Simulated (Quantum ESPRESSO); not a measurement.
SiC (Moissanite 3C):

```
Si C
1.0
     0.00000    2.17900    2.17900
     2.17900    0.00000    2.17900
     2.17900    2.17900    0.00000
Si C
1 1
Direct
  0.00000 0.00000 0.00000
  0.75000 0.75000 0.75000
```

Program: Quantum ESPRESSO 7.5. Alike in all runs: cell as given; smearing fermi-dirac 0.05 eV.

Task: Order these runs on this cell by their pressure, lowest first.
A. level BLYP; potentials or basis GBRV 1.5 PBE; spin off; k mesh 8 × 8 × 8, shifted; cutoff (eV) 612
B. level PBEsol; potentials or basis GBRV 1.5 PBEsol; spin off; k mesh 10 × 10 × 10; cutoff (eV) 612
C. level LDA; potentials or basis PseudoDojo 0.4.1 SR LDA standard; spin off; k mesh 6 × 6 × 6; cutoff (eV) 1116; form of the LDA correlation PW92; k mesh for the Wannier functions 6 × 6 × 6
D. level PBE; potentials or basis PseudoDojo 0.4 FR PBE standard; spin SOC, no magnetisation; k mesh 10 × 10 × 10; cutoff (eV) 1116

Result: C (-4.9 GPa), B (-0.2 GPa), D (3.3 GPa), A (8.8 GPa).

Caveats: the potentials were made for another functional, which shifts forces and pressure (some runs); the cell is more than 3 GPa from zero pressure, which shifts response properties (some runs).

Not every run made on this cell is shown here.

Time and hardware: 4 timed runs behind this (inputs of 2 atoms) took 6 s to 2.1 min of wall time each, on 1 to 2 threads or MPI ranks of Arm Neoverse V1 or Arm Neoverse V2. The hosts were shared, so the times are rough.
